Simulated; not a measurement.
Clean, relaxed (110) surface of Hf2Si, space group I4/mcm (No. 140) (top face towards +c; atoms held fixed, by place in the list: 1, 2, 3, 4):

```yaml
crystal:
  lattice:
    - [5.19315, 0.00000, 0.00000]
    - [-2.59658, 4.65542, 0.00000]
    - [0.00000, 0.00000, 23.38915]
  atoms:
    - { symbol: Hf, position: [0.25000, 0.50000, 0.36342] }
    - { symbol: Si, position: [0.75000, 0.00000, 0.40048] }
    - { symbol: Si, position: [0.25000, 0.00000, 0.40048] }
    - { symbol: Hf, position: [0.75000, 0.50000, 0.43754] }
    - { symbol: Hf, position: [0.09161, 0.18376, 0.49985] }
    - { symbol: Hf, position: [0.40839, 0.81624, 0.49985] }
    - { symbol: Hf, position: [0.75000, 0.50000, 0.56366] }
    - { symbol: Si, position: [0.25000, 0.00000, 0.59960] }
    - { symbol: Si, position: [0.75000, 0.00000, 0.59956] }
    - { symbol: Hf, position: [0.25000, 0.50000, 0.62685] }
```

These are results of an electronic-structure code, DFT PBE, scalar-relativistic, plane waves, PAW, not measurements. Plane waves to 420 eV, a k mesh through Γ of 7×6×1 on the computed 10-atom cell and Gaussian smearing (0.10 eV); no spin polarisation. A dipole correction removes the field between periodic images along c.

O (atom) is put at the top (Hf) at (0.25, 0.50) site, one adsorbate per 24.2 Å², and relaxed. E_ads counts from the clean slab and the free adsorbate (spin-polarised where it has unpaired electrons); negative means bound. Heights count from the highest slab atom after relaxation. Bonded neighbours lie within 1.25 times the sum of covalent radii (1.35 for H) and, on that scale, within 12 % of the closest. With the adsorbate the cell is lengthened along c to keep the vacuum.

(1) How strongly does it bind, and where does its anchoring atom end?

(2) How high does its anchoring atom sit over the highest slab atom, and what is the shortest contact with the surface?

(3) The clean face has a work function of 3.19 eV. How does the adsorbate change it?

Each end is the local minimum or symmetric point that its start leads to. The slab is only 6.4 Å thick, so the energies aren't converged with thickness.

The adsorbed runs have no spin polarisation, so weakly bound open-shell ends lie too high.

Results:

(1) -5.91 eV; at (0.25, 0.50), 1 bonded neighbour (Hf).

(2) 1.75 Å; O–Hf 1.75 Å.

(3) By +4.80 eV.

Wall-clock times, where recorded: PBE cell relaxation (6 atoms), 2 min on 2 threads; PBE single point, 5.6 min on one thread; PBE relaxation (2 runs, 10 to 11 atoms), 11 to 15 min each on one thread. They ran on various Arm Neoverse and Intel Xeon processors (where recorded). Launch command of the longest: `dft run input.yaml --threads 1 --pin off --max-ram 2560MiB --backend cpu --events-out ev --progress --plain --runs-dir out`. This isn't a like-for-like benchmark. Some hosts were shared, and the program was a development build.
